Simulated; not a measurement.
A crystal relaxed with r2SCAN+rVV10 in a plane-wave code has space group C2/m (No. 12) and a = 20.214 Å, b = 3.867 Å, c = 11.743 Å, β = 119.5°.

```
atom  site       x       y       z
  Xx    4i  0.8366  0.5000  0.5671
  Sb    4i  0.7061  0.0000  0.0981
  Sb    4i  0.0474  0.0000  0.7832
   S    4i  0.8195  0.5000  0.1314
   S    4i  0.3977  0.5000  0.9752
   S    4i  0.2873  0.5000  0.6513
   S    4i  0.9641  0.5000  0.7878
  Br    4i  0.1035  0.0000  0.5323
```

The r2SCAN gap is indirect, 1.78 eV (k = (0.214, 0.214, 0.094) to k = (0.398, 0.398, -0.078)), below the direct gap of 1.81 eV at Y₂–Γ (0.40 of the way from Y₂). The HSE06 gap is indirect, 2.19 eV (k = (0.214, 0.214, 0.094) to k = (0.398, 0.398, -0.078)), below the direct gap of 2.21 eV at Y₂–Γ (0.40 of the way from Y₂). PBE0 gives an indirect gap of 2.83 eV, from k = (0.214, 0.214, 0.094) to k = (0.398, 0.398, -0.078); the least direct gap is 2.85 eV at Y₂–Γ (0.40 of the way from Y₂). Meshes: r2SCAN 8×8×4, HSE06 4×4×2, PBE0 4×4×2.

**Question.** Which element is Xx?
A. In
B. B
C. Tl
D. Al

**Answer.** A. Xx is In: InSb2S4Br (C2/m) from a database structure. In has 4 S at 2.55–2.60 Å and 2 Br at 2.82 Å; Sb has 5 S at 2.48–2.87 Å; Sb has 3 S at 2.49–2.58 Å; S has 3 Sb at 2.48–2.87 Å; S has 3 Sb at 2.49–2.67 Å; S has 3 In at 2.55–2.59 Å; S has 2 Sb at 2.58 Å and 1 In at 2.60 Å; Br has 2 In at 2.82 Å.

(Simulation; spin polarisation is off.)

Spin-orbit coupling is left out, which matters wherever the heavy atoms make up the band edges.

Where an edge lies off the special points, it is a point of the mesh or the k point where a search put PBE's edge or least direct gap, reused for the other functionals, whose own edges may lie a little apart.

Coordinates of k points refer to the reciprocal vectors of the primitive cell of the runs.

The meshes of the hybrids are coarse, so their gaps aren't converged to the digits shown.

Cost: 6 timed runs behind this (inputs of 16 atoms) took 31 s to 4.4 min of wall time each (median 54 s), on one NVIDIA H100 GPU, with 2 threads of AMD EPYC 7R13 (Zen 3). Among them: PBE band structure, 31 s; r2SCAN single point, 40 s; r2SCAN+rVV10 relaxation, 56 s; HSE06 single point, 3.6 min; PBE0 single point, 4.4 min. The times give a sense of scale, and aren't a controlled comparison. The hosts were shared, so the times are rough. The program was a development build.
